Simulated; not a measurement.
# IrO2: response to strain

Aim: deform IrO2 (zz strain of +1 %) and compute stress, forces and field gradients with LAPW, PAW and all-electron datasets made for the crystal.

Method: DFT PBE, scalar-relativistic.

## (1) The system as given

It takes space group P4_2/mnm (No. 136, tetragonal). Conventional cell: a = 4.499 Å, b = 4.499 Å, c = 3.146 Å, α = 90.00°, β = 90.00°, γ = 90.00°. Around Ir (site symmetry mmm) lie 6 O at 1.98 Å. O (site symmetry m2m) has 3 Ir at 1.98 Å as nearest neighbours.

Coordinates:

```
Ir O
1.0
     4.49900    0.00000    0.00000
     0.00000    4.49900    0.00000
     0.00000    0.00000    3.14600
Ir O
2 4
Direct
  0.00000 0.00000 0.00000
  0.50000 0.50000 0.50000
  0.31100 0.31100 0.00000
  0.18900 0.81100 0.50000
  0.68900 0.68900 0.00000
  0.81100 0.18900 0.50000
```

Atoms are numbered in the order of the input: Ir1, Ir2, O3, O4, O5, O6.

## (2) The deformed structure

Space group P4_2/mnm before, P4_2/mnm after.

## (3) Full-potential LAPW

input.yaml reads:

```yaml
crystal:
  lattice:
    - [4.499, 0.0, 0.0]
    - [0.0, 4.499, 0.0]
    - [0.0, 0.0, 3.17746]
  atoms:
    - { symbol: Ir, position: [0.0, 0.0, 0.0] }
    - { symbol: Ir, position: [0.5, 0.5, 0.5] }
    - { symbol: O, position: [0.311, 0.311, 0.0] }
    - { symbol: O, position: [0.189, 0.811, 0.5] }
    - { symbol: O, position: [0.689, 0.689, 0.0] }
    - { symbol: O, position: [0.811, 0.189, 0.5] }
kpoints:
  mp_grid: { grid: [8, 8, 11] }
  band_path:
    path:
      - [0.0, 0.0, 0.0]
      - [0.0, 0.5, 0.0]
      - [0.5, 0.5, 0.0]
      - [0.0, 0.0, 0.0]
      - [0.0, 0.0, 0.5]
      - [0.0, 0.5, 0.5]
      - [0.5, 0.5, 0.5]
      - [0.0, 0.0, 0.5]
      - [0.0, 0.5, 0.0]
    npoints: 5
scf:
  occupations: { method: fermi_dirac, width: 0.05 }
hamiltonian:
  xc: pbe
  pseudopotentials: { kind: all_electron, lapw: { basis_error: 0.0005 } }
output:
  forces: true
  stress: true
  eigenvalues: true
```

Launch:

```sh
$ dft run input.yaml --threads 2 --pin off --max-ram 6144MiB --backend cpu --events-out ev --progress --plain --runs-dir out
```

The program printed, cut to the lines that bear on the results:

```text
LAPW: plane waves up to 11.392 Å⁻¹, error target 5.0e-4 eV per atom; small_component_spin mean_spin; O in spheres of 0.858 Å, 8 of its electrons in bands, Dirac shells []; Ir in spheres of 1.121 Å, 49 of its electrons in bands, Dirac shells []
[...]
Pseudopotentials: kind: all_electron
Pseudopotential: Ir, LAPW, valence charge 49, Koelling and Harmon's equation, gaussian nucleus
Pseudopotential: O, LAPW, valence charge 8, Koelling and Harmon's equation, gaussian nucleus
Functional definition: PBE
[...]
Crystal: 6 atoms, lattice volume = 64.315 Å³
Basis set: ecut = 494.4897646407688 eV, 1583 PW (Γ), exchange–correlation at level 2
Bands: 78, of which v1, the nominal top of the filled ones, is band 65 counted from 1 (64 counted from 0)
Symmetry: 16 space group operations
Space group: P42/mnm (ITA 136), of the structure as read, at distance tolerance 4.0e-5 Å
k-points: 90 of 704
[...]
SCF iter   1: F=—  HF=-978243.816247 eV  |F-HF|=—  |Δ(HF+E_count)|=         —  Δρ=1.19e-1  dr2=8.89e0  ethr=6.84e-3  ⟨swp⟩=2.0  Hψ=44267  notcnv=0
[...]
the basis was enlarged: its passes take 2.7 MiB over the memory plan, 2 of 2 planned eigensolver slots
[...]
SCF iter   9: F=-978240.362657 eV  HF=-978240.362657 eV  |F-HF|=7.57e-9  |Δ(HF+E_count)|=   2.32e-7  Δρ=3.65e-6  dr2=2.41e-9  ethr=1.39e-10  ⟨swp⟩=3.0  Hψ=22362  notcnv=0
[...]
NSCF: frozen V_eff on 41 k-points
SCF converged after 9 iterations
Free energy (F): -978240.362657 eV
[...]
E sigma→0 (E₀):  -978240.350835 eV
Entropy (-TS):   -0.023645 eV (-3.941 meV/atom)
Fermi energy:    17.137817 eV
[...]
--- Forces (eV/Å), atoms counted from 1 ---
  atom   1  Ir     0.00000000    -0.00000000     0.00000000
  atom   2  Ir     0.00000000     0.00000000     0.00000000
  atom   3  O     -0.31919834    -0.31919834     0.00000000
  atom   4  O      0.31919834    -0.31919834     0.00000000
  atom   5  O      0.31919834     0.31919834     0.00000000
  atom   6  O     -0.31919834     0.31919834     0.00000000
[...]
--- Stress (GPa, compression-positive) ---
        3.362852       0.000000       0.000000
        0.000000       3.362852       0.000000
        0.000000       0.000000       5.635710
  P = ⅓ Tr σ = 4.1205 GPa (41.205 kbar)
--- Band table (eV; the first three rows and the last of 90) ---
[...]
```

Run time: 86 s. Hardware: 2 threads of Intel Xeon 6975P-C (Granite Rapids), shared host; peak memory 1.7 GiB.

This run gives: pressure 4.12 GPa; no gap; largest force 0.451 eV/Å.

## (4) PAW with frozen cores

input.yaml reads:

```yaml
crystal:
  lattice:
    - [4.499, 0.0, 0.0]
    - [0.0, 4.499, 0.0]
    - [0.0, 0.0, 3.17746]
  atoms:
    - { symbol: Ir, position: [0.0, 0.0, 0.0] }
    - { symbol: Ir, position: [0.5, 0.5, 0.5] }
    - { symbol: O, position: [0.311, 0.311, 0.0] }
    - { symbol: O, position: [0.189, 0.811, 0.5] }
    - { symbol: O, position: [0.689, 0.689, 0.0] }
    - { symbol: O, position: [0.811, 0.189, 0.5] }
kpoints:
  mp_grid: { grid: [8, 8, 11] }
scf:
  occupations: { method: fermi_dirac, width: 0.05 }
hamiltonian:
  xc: pbe
  pseudopotentials: { kind: paw }
output:
  forces: true
  stress: true
  eigenvalues: true
  efg: { contact_densities: true }
```

Launch:

```sh
$ dft run input.yaml --threads 2 --pin off --max-ram 6144MiB --backend cpu --events-out ev --progress --plain --runs-dir out
```

The program printed:

```text
Ir: output.efg is read without spin–orbit coupling, which moves field gradients at and beside such atoms by some per cent and up to a factor of two; PAW files take it under magnetization.noncollinear and magnetization.spin_orbit
Engine: dft
Pseudopotentials: kind: paw
Pseudopotential: Ir, paw, valence charge 17, recommended cutoff 420 eV (normal)
Pseudopotential: O, paw, valence charge 6, recommended cutoff 420 eV (normal)
Functional definition: PBE
  parameter kappa = 0.804
  parameter beta = 0.06672455060314922
  exchange = pbe_x(kappa = kappa, mu = beta*pi^2/3)
  correlation = pbe_c(beta = beta)
Crystal: 6 atoms, lattice volume = 64.315 Å³
Basis set: ecut = 420 eV, 1243 PW (Γ), exchange–correlation on 64×64×48 points (8 copies of the dense FFT grid, shifted against one another)
Bands: 35, of which v1, the nominal top of the filled ones, is band 29 counted from 1 (28 counted from 0)
Symmetry: 16 space group operations
Space group: P42/mnm (ITA 136), of the structure as read, at distance tolerance 4.0e-5 Å
k-points: 90 of 704
Non-local potential: Ir, projectors of the file, l = 0: 3, l = 1: 2, l = 2: 2, l = 3: 1
Non-local potential: O, projectors of the file, l = 0: 2, l = 1: 2, l = 2: 1
PAW form: soft (Blöchl's): semilocal exchange-correlation on the pseudo side does not see the compensation charge
PAW one-centre angular grid: Ir, 590 points (default); XC on 64 Gauss nodes
PAW one-centre angular grid: O, 110 points (default); XC on 64 Gauss nodes
Initial density: superposition of atomic densities (neutral atoms: chi_scale 0, normalization atom), corrected by the library's trained network
Initial wavefunctions: pseudopotential atomic-orbital guess
Functional: x = pbe(κ = 0.804, μ = 0.2195149727645171), c = pbe(β = 0.06672455060314922)
SCF iter   1: F=—  HF=-26135.239112 eV  |F-HF|=—  |Δ(HF+E_count)|=         —  Δρ=3.73e-3  dr2=5.13e-3  ethr=1.77e-3  ⟨swp⟩=5.9  Hψ=11869  notcnv=0  defer=13
preconditioner: auto → LDOS  [metal: Δε(μ)=0.009 eV  Ē_g=11.010 eV  σ=0.050 eV  W_gap=0.04  n_scr=18 (ndim 8)  ℏωp=30.0 eV  f_vac=0.033  D(μ)=2.91/eV (n_scr^D=30)  β→1.0]
SCF iter   2: F=—  HF=-26135.241937 eV  |F-HF|=—  |Δ(HF+E_count)|=   2.83e-3  Δρ=1.42e-3  dr2=3.85e-4  ethr=8.84e-6  ⟨swp⟩=2.0  Hψ=5754  notcnv=0  defer=48
SCF iter   3: F=—  HF=-26135.241935 eV  |F-HF|=—  |Δ(HF+E_count)|=   1.66e-6  Δρ=5.72e-4  dr2=2.26e-4  ethr=6.63e-7  ⟨swp⟩=2.0  Hψ=5323  notcnv=0  defer=48
SCF iter   4: F=—  HF=-26135.241896 eV  |F-HF|=—  |Δ(HF+E_count)|=   3.92e-5  Δρ=2.35e-4  dr2=2.37e-5  ethr=3.89e-7  ⟨swp⟩=2.2  Hψ=4709  notcnv=0  defer=48
SCF iter   5: F=—  HF=-26135.241733 eV  |F-HF|=—  |Δ(HF+E_count)|=   1.64e-4  Δρ=5.32e-5  dr2=1.42e-6  ethr=4.08e-8  ⟨swp⟩=2.5  Hψ=5388  notcnv=0  defer=48
SCF iter   6: F=-26135.241732 eV  HF=-26135.241732 eV  |F-HF|=2.46e-8  |Δ(HF+E_count)|=   1.85e-7  Δρ=9.32e-6  dr2=3.77e-8  ethr=1.72e-10  ⟨swp⟩=6.3  Hψ=14206  notcnv=0
SCF 1 converged in 6 iterations: F = -26135.241732 eV  dr2 = 3.77e-8
SCF converged after 6 iterations
Free energy (F): -26135.241732 eV
Harris-Foulkes:  -26135.241732 eV  (|F-HF|=2.46e-8)
Internal energy: -26135.218088 eV  (E = F + TS)
E sigma→0 (E₀):  -26135.229910 eV
Entropy (-TS):   -0.023645 eV (-3.941 meV/atom)
Fermi energy:    14.379996 eV
--- Per-component energies (eV) ---
  E_band       = -462.427573
  E_kinetic    = 1941.108029
  E_local      = -4471.004535  (includes V_loc(G=0)·N_el)
  E_nonlocal   = 339.041956
  E_hartree    = 1651.464895
  E_xc         = -825.333659
  E_vxc        = -969.335867  (∫ρ·V_xc dr)
  E_paw        = -19078.521248  (= ΣΔE_a)
  E_vpaw       = -605.173896  (= ΣTr[D̂ρ^β])
  E_aug_tail   = 0.010056  (compensation charges beyond the density's cutoff)
  E_ewald      = -5691.983581
  E_smearing   = -0.023645  (= −TS)
  E_closure    = 0.000000  (closes the sum)
  Σ components = -26135.241732   (vs F -26135.241732, Δ=0.00e0)
--- Forces (eV/Å), atoms counted from 1 ---
  atom   1  Ir     0.00000000    -0.00000000     0.00000000
  atom   2  Ir     0.00000000     0.00000000     0.00000000
  atom   3  O     -0.31607445    -0.31607445     0.00000000
  atom   4  O      0.31607445    -0.31607445     0.00000000
  atom   5  O      0.31607445     0.31607445     0.00000000
  atom   6  O     -0.31607445     0.31607445     0.00000000
  max |Σ_I F_I| component: 5.55e-17 eV/Å
--- Stress (GPa, compression-positive) ---
        3.252874       0.000000       0.000000
        0.000000       3.252874       0.000000
        0.000000       0.000000       5.456707
  P = ⅓ Tr σ = 3.9875 GPa (39.875 kbar)
--- PAW observables at the nuclei: V_zz in 10²¹ V/m², potentials from the cell's mean, atoms counted from 1 ---
  atom   1  Ir V_zz =   -13.620056   η = 0.1329   by run symmetry: allowed
            electrostatic potential = -15782.911635 V   contact ρ = 11166033.605995 e/Å³
  atom   2  Ir V_zz =   -13.620056   η = 0.1329   by run symmetry: allowed
            electrostatic potential = -15782.911635 V   contact ρ = 11166033.605995 e/Å³
  atom   3  O  V_zz =    -9.749118   η = 0.1591   by run symmetry: allowed
            electrostatic potential = -629.540985 V   contact ρ = 2156.838614 e/Å³
  atom   4  O  V_zz =    -9.749118   η = 0.1591   by run symmetry: allowed
            electrostatic potential = -629.540985 V   contact ρ = 2156.838614 e/Å³
  atom   5  O  V_zz =    -9.749118   η = 0.1591   by run symmetry: allowed
            electrostatic potential = -629.540985 V   contact ρ = 2156.838614 e/Å³
  atom   6  O  V_zz =    -9.749118   η = 0.1591   by run symmetry: allowed
            electrostatic potential = -629.540985 V   contact ρ = 2156.838614 e/Å³
--- Band table (eV; the first three rows and the last of 90) ---
  k-point 0: bands = ["-78.9820", "-78.9805", "-35.9594", "-35.9594", "-35.8953", "-35.8795", "-35.6955", "-35.6955", "-6.8455", "-5.6673", "-4.5209", "-4.5209", "4.5882", "4.8225", "6.3487", "6.3487", "6.5749", "9.1880", "9.5107", "9.5107", "10.7281", "11.4504", "11.4504", "11.8466", "11.9646", "11.9646", "11.9874", "12.1428", "12.2952", "15.1355", "15.6016", "18.5380", "18.6704", "18.6704", "20.0325"]
  k-point 1: bands = ["-78.9818", "-78.9803", "-35.9588", "-35.9588", "-35.9036", "-35.8883", "-35.6944", "-35.6944", "-6.7647", "-5.6203", "-4.5691", "-4.5691", "4.7001", "4.9061", "6.4190", "6.4190", "6.6596", "8.8630", "9.5729", "9.5729", "10.2153", "10.9180", "10.9180", "11.9701", "12.0642", "12.1807", "12.3772", "12.5138", "12.5138", "15.3338", "15.5150", "18.4252", "18.4252", "18.7469", "19.8912"]
  k-point 2: bands = ["-78.9812", "-78.9799", "-35.9570", "-35.9570", "-35.9253", "-35.9121", "-35.6914", "-35.6914", "-6.5374", "-5.4995", "-4.6955", "-4.6955", "5.0232", "5.1391", "6.6127", "6.6127", "6.9114", "8.1431", "9.3346", "9.6997", "9.6997", "10.2941", "10.2941", "11.5342", "12.2401", "12.4621", "12.5791", "13.2184", "13.2184", "15.2664", "15.8253", "17.8894", "17.8894", "18.8611", "19.9602"]
  k-point 89: bands = ["-78.9787", "-78.9787", "-35.9915", "-35.9915", "-35.9518", "-35.9518", "-35.6822", "-35.6822", "-5.2946", "-5.2946", "-5.1837", "-5.1837", "6.1118", "6.1118", "6.5496", "6.5496", "7.0057", "7.0057", "8.8133", "8.8133", "10.0937", "10.0937", "11.0367", "11.0367", "12.5151", "12.5151", "13.1442", "13.1442", "13.9356", "13.9356", "16.6485", "16.6485", "17.5259", "17.5259", "23.6460"]
```

Wall time 3.7 s (2 threads of Intel Xeon 6975P-C (Granite Rapids), shared host); peak memory 0.52 GiB.

In short: pressure 3.99 GPa; no gap; largest force 0.447 eV/Å; Vzz Ir1 -13.62 (η = 0.13), O3 -9.75 (η = 0.16) (10²¹ V/m²).

(Part 1 of 2 ends here.)
